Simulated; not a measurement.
# CrAgS2 (R3m): further runs

Runs on CrAgS2. Level: PBE. Tasks: single point, equation of state.

All numbers are computed with an electronic-structure code; they aren't measurements. Logs are shortened: lines on timing, memory, paths and dates and some standing lists are left out, and cuts for length are marked.

## 1. The crystal as given

The structure is trigonal, space group R3m (No. 160). Conventional cell: a = 3.497 Å, b = 3.497 Å, c = 20.481 Å, α = 90.00°, β = 90.00°, γ = 120.00°. Ag (site symmetry 3m) has 4 S at 2.36 to 2.71 Å as nearest neighbours. Around Cr (site symmetry 3m) lie 6 S at 2.39 to 2.45 Å. Around S (site symmetry 3m) lie 3 Cr at 2.45 Å and 3 Ag at 2.71 Å. Around S (site symmetry 3m) lie 1 Ag at 2.36 Å and 3 Cr at 2.39 Å.

## 2. Single point, PBE, collinear spin, ferromagnetic start, 16.99 Å³/atom (volume scaled by 0.94)

File input.yaml:

```yaml
crystal:
  lattice:
    - [1.7130022283, 0.9890022976, 6.6876343642]
    - [-1.7130022283, 0.9890022976, 6.6876343642]
    - [0.0, -1.9780045953, 6.6876343642]
  atoms:
    - { symbol: Ag, position: [0.844, 0.844, 0.844] }
    - { symbol: Cr, position: [0.0, 0.0, 0.0], spin: 3.0 }
    - { symbol: S, position: [0.2659, 0.2659, 0.2659] }
    - { symbol: S, position: [0.7287, 0.7287, 0.7287] }
hamiltonian:
  xc: pbe
  pseudopotentials: { kind: paw }
magnetization:
  spin_polarized: true
kpoints:
  mp_grid: { grid: [9, 9, 9] }
scf:
  occupations: { method: fermi_dirac, width: 0.05 }
output:
  forces: true
  stress: true
  eigenvalues: true
```

Potentials or basis: built-in PAW.

On the command line:

```
dft run input.yaml --threads 2 --pin off --max-ram 5120MiB --backend cpu --events-out ev --progress --plain --runs-dir out
```

Standard output:

```text
Warning: RAYON_NUM_THREADS=2 ignored (pool sized by the plan → 2); use --threads N
basis.fft_grid_basis auto: the FFT boxes are laid along the combinations [[1, 0, -1], [0, 1, -1], [0, 0, 1]] of the cell's own vectors, 3.426, 3.426 and 6.974 Å long. The dense box has 24×24×48 points. Along the cell's own vectors, as sized, it would have 48×48×48, 4.00 times as many. Of the 6 symmetry operations that the crystal satisfies within crystal.symmetry.tolerance (time reversal apart; of a slab, those that keep its plane) the dense box along the cell's own vectors carries 6, and the one as laid loses 4 of those. basis.fft_grid_basis: typed keeps the cell's own vectors: state it where this run's energies or levels are differenced outside the engine with another run's, or held beside a run that keeps those vectors.
Engine: dft, aarch64-unknown-linux-gnu
Pseudopotentials: kind: paw
Pseudopotential: Ag, paw, valence charge 19, recommended cutoff 420 eV (normal), Ag.paw
Pseudopotential: Cr, paw, valence charge 14, recommended cutoff 420 eV (normal), Cr.paw
Pseudopotential: S, paw, valence charge 6, recommended cutoff 420 eV (normal), S.paw
Functional definition: PBE
  parameter kappa = 0.804
  parameter beta = 0.06672455060314922
  exchange = pbe_x(kappa = kappa, mu = beta*pi^2/3)
  correlation = pbe_c(beta = beta)
Crystal: 4 atoms, lattice volume = 67.980 Å³
Basis set: ecut = 420 eV, 1319 PW (Γ), FFT grids on a1−a3, a2−a3, a3, exchange–correlation on 48×48×96 points (8 copies of the dense FFT grid, shifted against one another)
Bands: 29, of which v1, the nominal top of the filled ones, is band 23 counted from 1 (22 counted from 0)
Symmetry: 6 space group operations
Space group: R3m (ITA 160), of the structure as read, at distance tolerance 4.1e-5 Å
Magnetic group: BNS 160.65 (UNI 1295), of the structure as read, at distance tolerance 4.1e-5 Å
k-points: 85 of 729 (time reversal used)
Non-local potential: Ag, projectors of the file, l = 0: 3, l = 1: 2, l = 2: 2, l = 3: 1
Non-local potential: Cr, projectors of the file, l = 0: 3, l = 1: 2, l = 2: 3, l = 3: 1
Non-local potential: S, projectors of the file, l = 0: 2, l = 1: 2, l = 2: 2
PAW form: soft (Blöchl's): semilocal exchange-correlation on the pseudo side does not see the compensation charge
PAW one-centre angular grid: Ag, 590 points (default); XC on 64 Gauss nodes
PAW one-centre angular grid: Cr, 590 points (default); XC on 64 Gauss nodes
PAW one-centre angular grid: S, 110 points (default); XC on 64 Gauss nodes
Initial density: superposition of atomic densities (chi_scale 0.1, normalization cell, long waves kept (reshape's long-wave potential 0.19 eV rms))
Starting moments: Σ|m| = 3 μB on 1 of 4 sites
Initial wavefunctions: pseudopotential atomic-orbital guess
Functional: x = pbe(κ = 0.804, μ = 0.2195149727645171), c = pbe(β = 0.06672455060314922)
SCF iter   1: F=—  HF=-12775.976619 eV  |F-HF|=—  |Δ(HF+E_count)|=         —  Δρ=4.05e-2 (↑4.05e-2 ↓3.73e-2)  dr2=1.07e1  dr2_m=1.95e-1  M=2.974 μB ∫|m|=3.106 μB  β_m=0.30  ethr=3.10e-3  ⟨swp⟩=5.3  Hψ=19786  notcnv=0
Mixer restart at iter 1: flushing history
preconditioner: auto → Kerker (q_TF=auto, 2.547 Å⁻¹)  [metal: Δε(μ)=0.044 eV  Ē_g=7.961 eV  σ=0.050 eV  W_gap=0.21  n_scr=22 (ndim 8)  ℏωp=24.3 eV  f_vac=0.000  D(μ)=0.36/eV (n_scr^D=2)]
spin=Collinear: Kerker preconditioning applied to the charge; magnetization (m = ρ↑ − ρ↓) channel mixes plain (no charge-response kernel on spin).
SCF iter   2: F=—  HF=-12775.104738 eV  |F-HF|=—  |Δ(HF+E_count)|=   8.72e-1  Δρ=2.37e-2 (↑2.37e-2 ↓2.18e-2)  dr2=4.31e0  dr2_m=1.13e-1  M=2.997 μB ∫|m|=3.139 μB  β_m=0.46  ethr=3.10e-3  ⟨swp⟩=2.0  Hψ=8290  notcnv=0  defer=124
preconditioner: auto → Resta (q_TF=auto, 2.547 Å⁻¹)  ε∞=9.8  [insulator: Δε(μ)=0.290 eV  Ē_g=8.162 eV  σ=0.050 eV  W_gap=0.89  n_scr=22 (ndim 8)  ℏωp=24.3 eV  f_vac=0.000  D(μ)=0.06/eV (n_scr^D=0)  ε∞_Penn≈9.8]
spin=Collinear: Resta preconditioning applied to the charge; magnetization (m = ρ↑ − ρ↓) channel mixes plain (no charge-response kernel on spin).
SCF iter   3: F=—  HF=-12774.397226 eV  |F-HF|=—  |Δ(HF+E_count)|=   7.08e-1  Δρ=1.01e-2 (↑1.01e-2 ↓9.13e-3)  dr2=9.82e-1  dr2_m=1.90e-2  M=2.999 μB ∫|m|=3.171 μB  β_m=0.56  ethr=3.10e-3  ⟨swp⟩=2.6  Hψ=7525  notcnv=0  defer=139
SCF iter   4: F=—  HF=-12774.212804 eV  |F-HF|=—  |Δ(HF+E_count)|=   1.84e-1  Δρ=4.68e-3 (↑4.68e-3 ↓2.98e-3)  dr2=4.45e-2  dr2_m=1.73e-3  M=3.000 μB ∫|m|=3.180 μB  β_m=0.69  ethr=2.18e-3  ⟨swp⟩=2.5  Hψ=7291  notcnv=0  defer=174
SCF iter   5: F=—  HF=-12774.220176 eV  |F-HF|=—  |Δ(HF+E_count)|=   7.37e-3  Δρ=1.84e-3 (↑1.84e-3 ↓1.68e-3)  dr2=8.79e-3  dr2_m=2.44e-4  M=3.000 μB ∫|m|=3.185 μB  β_m=0.71  ethr=9.90e-5  ⟨swp⟩=2.0  Hψ=9093  notcnv=0  defer=174
SCF iter   6: F=—  HF=-12774.218430 eV  |F-HF|=—  |Δ(HF+E_count)|=   1.75e-3  Δρ=6.07e-4 (↑6.07e-4 ↓5.95e-4)  dr2=8.70e-4  dr2_m=6.28e-5  M=2.999 μB ∫|m|=3.183 μB  β_m=0.85  ethr=1.95e-5  ⟨swp⟩=2.1  Hψ=7543  notcnv=0  defer=174
SCF iter   7: F=—  HF=-12774.218774 eV  |F-HF|=—  |Δ(HF+E_count)|=   3.45e-4  Δρ=4.35e-4 (↑4.35e-4 ↓2.48e-4)  dr2=3.85e-4  dr2_m=7.02e-6  M=2.999 μB ∫|m|=3.184 μB  β_m=0.90  ethr=1.93e-6  ⟨swp⟩=2.0  Hψ=6812  notcnv=0  defer=174
SCF iter   8: F=—  HF=-12774.218807 eV  |F-HF|=—  |Δ(HF+E_count)|=   3.30e-5  Δρ=9.07e-5 (↑7.21e-5 ↓9.07e-5)  dr2=3.59e-5  dr2_m=1.98e-7  M=2.999 μB ∫|m|=3.183 μB  β_m=0.95  ethr=8.55e-7  ⟨swp⟩=2.4  Hψ=7293  notcnv=0  defer=174
SCF iter   9: F=—  HF=-12774.218770 eV  |F-HF|=—  |Δ(HF+E_count)|=   3.70e-5  Δρ=3.99e-5 (↑3.99e-5 ↓2.05e-5)  dr2=2.12e-6  dr2_m=1.35e-7  M=2.999 μB ∫|m|=3.183 μB  β_m=0.98  ethr=7.97e-8  ⟨swp⟩=2.2  Hψ=6706  notcnv=0  defer=174
SCF iter  10: F=—  HF=-12774.218771 eV  |F-HF|=—  |Δ(HF+E_count)|=   1.03e-7  Δρ=7.85e-6 (↑7.71e-6 ↓7.85e-6)  dr2=1.59e-7  dr2_m=9.22e-9  M=2.999 μB ∫|m|=3.183 μB  β_m=0.99  ethr=4.71e-9  ⟨swp⟩=2.2  Hψ=6941  notcnv=0  defer=174
SCF iter  11: F=-12774.218771 eV  HF=-12774.218771 eV  |F-HF|=3.39e-8  |Δ(HF+E_count)|=   3.12e-8  Δρ=4.63e-6 (↑4.63e-6 ↓2.89e-6)  dr2=4.55e-8  dr2_m=5.91e-10  M=2.999 μB ∫|m|=3.183 μB  ethr=2.22e-10  ⟨swp⟩=6.6  Hψ=20390  notcnv=0
SCF 1 converged in 11 iterations: F = -12774.218771 eV  dr2 = 4.55e-8
SCF converged after 11 iterations
Magnetization: 2.9995 μB (23.9997 up, 21.0003 down)
Absolute magnetization: 3.1847 μB (∫|ρ↑−ρ↓|, with the PAW one-centre terms)
Spin contamination: 0.0481 ħ² per cell (⟨S²⟩ above its minimum at these occupations)
Per-site moments (μB) at R_I (Å): [(0.01554560551246143, 0.9542167497129208), (2.575570616420965, 0.9640023123481416), (0.003185631795279808, 0.9885262268021415), (-0.034939231226596805, 0.9542167497129208)]
Free energy (F): -12774.218771 eV
Harris-Foulkes:  -12774.218771 eV  (|F-HF|=3.39e-8)
Internal energy: -12774.218590 eV  (E = F + TS)
E sigma→0 (E₀):  -12774.218680 eV
Entropy (-TS):   -0.000181 eV (-0.045 meV/atom)
Fermi energy:    11.621160 eV
--- Per-component energies (eV) ---
  E_band       = -540.110809
  E_kinetic    = 1088.036003
  E_local      = -4881.361531  (includes V_loc(G=0)·N_el)
  E_nonlocal   = 220.049344
  E_hartree    = 2143.514308
  E_xc         = -519.336877
  E_vxc        = -588.713241  (∫ρ·V_xc dr)
  E_paw        = -6301.130223  (= ΣΔE_a)
  E_vpaw       = -665.141441  (= ΣTr[D̂ρ^β])
  E_aug_tail   = 0.000692  (compensation charges beyond the density's cutoff)
  E_ewald      = -4523.990306
  E_smearing   = -0.000181  (= −TS)
  E_closure    = -0.000000  (closes the sum)
  Σ components = -12774.218771   (vs F -12774.218771, Δ=0.00e0)
--- Forces (eV/Å), atoms counted from 1 ---
  atom   1  Ag     0.00000000    -0.00000000     0.50488316
  atom   2  Cr     0.00000000     0.00000000    -0.13037603
  atom   3  S     -0.00000000    -0.00000000     0.00146871
  atom   4  S      0.00000000     0.00000000    -0.37600132
  max |Σ_I F_I| component: 2.55e-5 eV/Å
--- Stress (GPa, compression-positive) ---
        6.947548       0.000000       0.000000
        0.000000       6.947548      -0.000000
        0.000000      -0.000000       8.997756
  P = ⅓ Tr σ = 7.6310 GPa (76.310 kbar)
--- Band table (eV; the first three rows and the last of 170) ---
  k-point 0 ↑: bands = ["-80.1873", "-61.2950", "-43.7670", "-43.6473", "-43.6473", "-32.6766", "-32.6435", "-32.6435", "-3.2808", "-1.7011", "4.4668", "6.2569", "6.9733", "6.9733", "7.3376", "7.3376", "7.7336", "7.7336", "9.8356", "9.9529", "9.9529", "10.1039", "11.1529", "11.1529", "13.5986", "13.7503", "13.7503", "17.0520", "19.2881"]
  k-point 1 ↑: bands = ["-80.1872", "-61.2947", "-43.7668", "-43.6490", "-43.6478", "-32.6759", "-32.6479", "-32.6446", "-3.1385", "-1.6530", "4.6262", "6.3047", "6.8654", "6.9765", "7.1254", "7.3502", "7.5529", "7.8128", "9.5402", "9.7337", "9.9497", "10.3294", "10.8683", "11.2875", "13.1464", "13.6171", "14.1595", "17.6766", "19.1290"]
  k-point 2 ↑: bands = ["-80.1870", "-61.2939", "-43.7664", "-43.6532", "-43.6489", "-32.6742", "-32.6589", "-32.6473", "-2.7418", "-1.5306", "5.0287", "6.2378", "6.4209", "6.8516", "6.9222", "7.4201", "7.4750", "7.9623", "8.5856", "9.4351", "9.9212", "10.4864", "10.8734", "11.3219", "12.5388", "13.4235", "14.9362", "17.6795", "18.5806"]
  k-point 84 ↓: bands = ["-80.1776", "-58.4255", "-43.7487", "-43.6432", "-43.6419", "-29.8990", "-29.8044", "-29.8004", "-2.8976", "-1.8968", "5.3631", "6.6654", "6.9274", "7.1154", "7.3280", "7.4040", "7.5961", "8.8001", "8.9232", "9.9927", "10.4061", "12.6320", "12.9070", "13.5038", "14.2620", "14.9080", "15.8090", "17.4911", "18.8619"]
```

Wall time 20 s (2 threads of Arm Neoverse V1, shared host); peak memory 0.52 GiB.

What came out:

- Free energy: -12774.2188 eV
- Pressure: 7.6 GPa
- Largest force: 0.505 eV/Å
- Band gap on the k mesh: 0.50 eV, indirect (least direct gap 0.79 eV)
- Net moment: 3.00 μB per cell
- Absolute moment: 3.18 μB per cell
- Site moments: Ag +0.02; Cr +2.58; S +0.00, -0.03 μB

Caveat: odd divisions of the mesh miss points on the zone boundary, where band edges often lie, so the gap on the mesh can be too wide; a cell with one magnetic atom can't hold antiferromagnetic order, which such compounds often take.

## 3. Single point, PBE, collinear spin, ferromagnetic start, 17.36 Å³/atom (volume scaled by 0.96)

Changes to input.yaml since step 2:

```diff
@@ -2,5 +2,5 @@
   lattice:
-    - [1.7130022283, 0.9890022976, 6.6876343642]
-    - [-1.7130022283, 0.9890022976, 6.6876343642]
-    - [0.0, -1.9780045953, 6.6876343642]
+    - [1.7250660218, 0.995967332, 6.7347319326]
+    - [-1.7250660218, 0.995967332, 6.7347319326]
+    - [0.0, -1.9919346641, 6.7347319326]
   atoms:
```

Potentials or basis: built-in PAW.

On the command line:

```
dft run input.yaml --threads 2 --pin off --max-ram 5120MiB --backend cpu --events-out ev --progress --plain --runs-dir out
```

Wall time 22 s (2 threads of Arm Neoverse V1, shared host); peak memory 0.52 GiB.

It converged, with:

```yaml
Free_energy: -12774.2765 eV
Pressure: 5.2 GPa
Largest_force: 0.463 eV/Å
Band_gap_on_the_k_mesh: 0.59 eV, indirect (least direct gap 0.88 eV)
Net_moment: 3.00 μB per cell
Absolute_moment: 3.21 μB per cell
Site_moments: Ag +0.01; Cr +2.61; S -0.00, -0.04 μB
```

Caveat: odd divisions of the mesh miss points on the zone boundary, where band edges often lie, so the gap on the mesh can be too wide; a cell with one magnetic atom can't hold antiferromagnetic order, which such compounds often take.

## 4. Single point, PBE, collinear spin, ferromagnetic start, 17.72 Å³/atom (volume scaled by 0.98)

Changes to input.yaml since step 3:

```diff
@@ -2,5 +2,5 @@
   lattice:
-    - [1.7250660218, 0.995967332, 6.7347319326]
-    - [-1.7250660218, 0.995967332, 6.7347319326]
-    - [0.0, -1.9919346641, 6.7347319326]
+    - [1.7369634048, 1.0028362893, 6.7811798275]
+    - [-1.7369634048, 1.0028362893, 6.7811798275]
+    - [0.0, -2.0056725787, 6.7811798275]
   atoms:
```

On the command line:

```
dft run input.yaml --threads 2 --pin off --max-ram 5120MiB --backend cpu --events-out ev --progress --plain --runs-dir out
```

Wall time 22 s (2 threads of Arm Neoverse V1, shared host); peak memory 0.53 GiB.

Results (log left out):

| Item | Value |
| --- | --- |
| Free energy | -12774.3137 eV |
| Pressure | 3.1 GPa |
| Largest force | 0.490 eV/Å |
| Band gap on the k mesh | 0.67 eV, indirect (least direct gap 0.89 eV) |
| Net moment | 3.00 μB per cell |
| Absolute moment | 3.23 μB per cell |
| Site moments | Ag +0.01; Cr +2.63; S -0.01, -0.05 μB |

Caveat: odd divisions of the mesh miss points on the zone boundary, where band edges often lie, so the gap on the mesh can be too wide; a cell with one magnetic atom can't hold antiferromagnetic order, which such compounds often take.

## 5. Single point, PBE, collinear spin, ferromagnetic start, 18.08 Å³/atom

Changes to input.yaml since step 4:

```diff
@@ -2,5 +2,5 @@
   lattice:
-    - [1.7369634048, 1.0028362893, 6.7811798275]
-    - [-1.7369634048, 1.0028362893, 6.7811798275]
-    - [0.0, -2.0056725787, 6.7811798275]
+    - [1.7487, 1.0096124157, 6.827]
+    - [-1.7487, 1.0096124157, 6.827]
+    - [0.0, -2.0192248315, 6.827]
   atoms:
@@ -23 +23,5 @@
   eigenvalues: true
+  write_density: true
+  write_potential: true
+  elf: true
+  volumetric_format: npy
```

On the command line:

```
dft run input.yaml --threads 2 --pin off --max-ram 5120MiB --backend cpu --events-out ev --progress --plain --runs-dir out
```

Run time: 32 s. Hardware: 2 threads of Arm Neoverse V1, shared host; peak memory 0.55 GiB.

It converged, with:

| Item | Value |
| --- | --- |
| Free energy | -12774.3323 eV |
| Pressure | 1.1 GPa |
| Largest force | 0.542 eV/Å |
| Band gap on the k mesh | 0.75 eV, indirect (least direct gap 0.90 eV) |
| Net moment | 3.00 μB per cell |
| Absolute moment | 3.26 μB per cell |
| Site moments | Ag +0.01; Cr +2.66; S -0.02, -0.06 μB |

Caveat: odd divisions of the mesh miss points on the zone boundary, where band edges often lie, so the gap on the mesh can be too wide; a cell with one magnetic atom can't hold antiferromagnetic order, which such compounds often take.

## 6. Single point, PBE, collinear spin, ferromagnetic start, 18.44 Å³/atom (volume scaled by 1.02)

Changes to input.yaml since step 5:

```diff
@@ -2,5 +2,5 @@
   lattice:
-    - [1.7487, 1.0096124157, 6.827]
-    - [-1.7487, 1.0096124157, 6.827]
-    - [0.0, -2.0192248315, 6.827]
+    - [1.7602811322, 1.0162987855, 6.8722132382]
+    - [-1.7602811322, 1.0162987855, 6.8722132382]
+    - [0.0, -2.0325975711, 6.8722132382]
   atoms:
@@ -23,5 +23 @@
   eigenvalues: true
-  write_density: true
-  write_potential: true
-  elf: true
-  volumetric_format: npy
```

Potentials or basis: built-in PAW.

On the command line:

```
dft run input.yaml --threads 2 --pin off --max-ram 5120MiB --backend cpu --events-out ev --progress --plain --runs-dir out
```

It took 25 s on 2 threads of Arm Neoverse V1, shared host; peak memory 0.54 GiB.

Results (log left out):

* Free energy: -12774.3344 eV
* Pressure: -0.6 GPa
* Largest force: 0.592 eV/Å
* Band gap on the k mesh: 0.82 eV, indirect (least direct gap 0.91 eV)
* Net moment: 3.00 μB per cell
* Absolute moment: 3.29 μB per cell
* Site moments: Ag +0.01; Cr +2.69; S -0.03, -0.06 μB

Caveat: odd divisions of the mesh miss points on the zone boundary, where band edges often lie, so the gap on the mesh can be too wide; a cell with one magnetic atom can't hold antiferromagnetic order, which such compounds often take.

## 7. Single point, PBE, collinear spin, ferromagnetic start, 18.80 Å³/atom (volume scaled by 1.04)

Changes to input.yaml since step 6:

```diff
@@ -2,5 +2,5 @@
   lattice:
-    - [1.7602811322, 1.0162987855, 6.8722132382]
-    - [-1.7602811322, 1.0162987855, 6.8722132382]
-    - [0.0, -2.0325975711, 6.8722132382]
+    - [1.7717118495, 1.0228983132, 6.9168392499]
+    - [-1.7717118495, 1.0228983132, 6.9168392499]
+    - [0.0, -2.0457966265, 6.9168392499]
   atoms:
```

On the command line:

```
dft run input.yaml --threads 2 --pin off --max-ram 5120MiB --backend cpu --events-out ev --progress --plain --runs-dir out
```

Run time: 25 s. Hardware: 2 threads of Arm Neoverse V1, shared host; peak memory 0.54 GiB.

The run converged. Its results:

| Property | Result |
| --- | --- |
| Free energy | -12774.3217 eV |
| Pressure | -2.2 GPa |
| Largest force | 0.638 eV/Å |
| Band gap on the k mesh | 0.82 eV, indirect (least direct gap 0.91 eV) |
| Net moment | 3.00 μB per cell |
| Absolute moment | 3.31 μB per cell |
| Site moments | Ag +0.00; Cr +2.72; S -0.03, -0.07 μB |

Caveat: odd divisions of the mesh miss points on the zone boundary, where band edges often lie, so the gap on the mesh can be too wide; a cell with one magnetic atom can't hold antiferromagnetic order, which such compounds often take.

## 8. Single point, PBE, collinear spin, ferromagnetic start, 19.16 Å³/atom (volume scaled by 1.06)

Changes to input.yaml since step 7:

```diff
@@ -2,5 +2,5 @@
   lattice:
-    - [1.7717118495, 1.0228983132, 6.9168392499]
-    - [-1.7717118495, 1.0228983132, 6.9168392499]
-    - [0.0, -2.0457966265, 6.9168392499]
+    - [1.7829969426, 1.0294137647, 6.9608967387]
+    - [-1.7829969426, 1.0294137647, 6.9608967387]
+    - [0.0, -2.0588275296, 6.9608967387]
   atoms:
```

On the command line:

```
dft run input.yaml --threads 2 --pin off --max-ram 5120MiB --backend cpu --events-out ev --progress --plain --runs-dir out
```

It took 26 s on 2 threads of Arm Neoverse V1, shared host; peak memory 0.55 GiB.

It converged, with:

| Quantity | Value |
| --- | --- |
| Free energy | -12774.2958 eV |
| Pressure | -3.6 GPa |
| Largest force | 0.681 eV/Å |
| Band gap on the k mesh | 0.79 eV, indirect (least direct gap 0.92 eV) |
| Net moment | 3.00 μB per cell |
| Absolute moment | 3.34 μB per cell |
| Site moments | Ag +0.00; Cr +2.74; S -0.04, -0.08 μB |

Caveat: odd divisions of the mesh miss points on the zone boundary, where band edges often lie, so the gap on the mesh can be too wide; a cell with one magnetic atom can't hold antiferromagnetic order, which such compounds often take.

## 9. Equation of state, PBE, collinear spin, ferromagnetic start

Potentials or basis: built-in PAW.

This step only gathers the single runs of the series.

What came out:

```yaml
Equilibrium_volume: 18.31 Å³/atom
Bulk_modulus_at_fixed_shape_and_positions: 86 GPa
Pressure_derivative_of_the_bulk_modulus: 4.6
```

Energy against volume, from the lowest point:
```csv
volume (Å³/atom),energy (meV/atom)
16.995,28.91
17.357,14.46
17.718,5.18
18.080,0.53
18.441,0.00
18.803,3.17
19.164,9.66
```

Caveat: the cell was scaled at fixed shape and fractional positions, which overstates the stiffness of a crystal with free parameters, most of all of layers and chains.
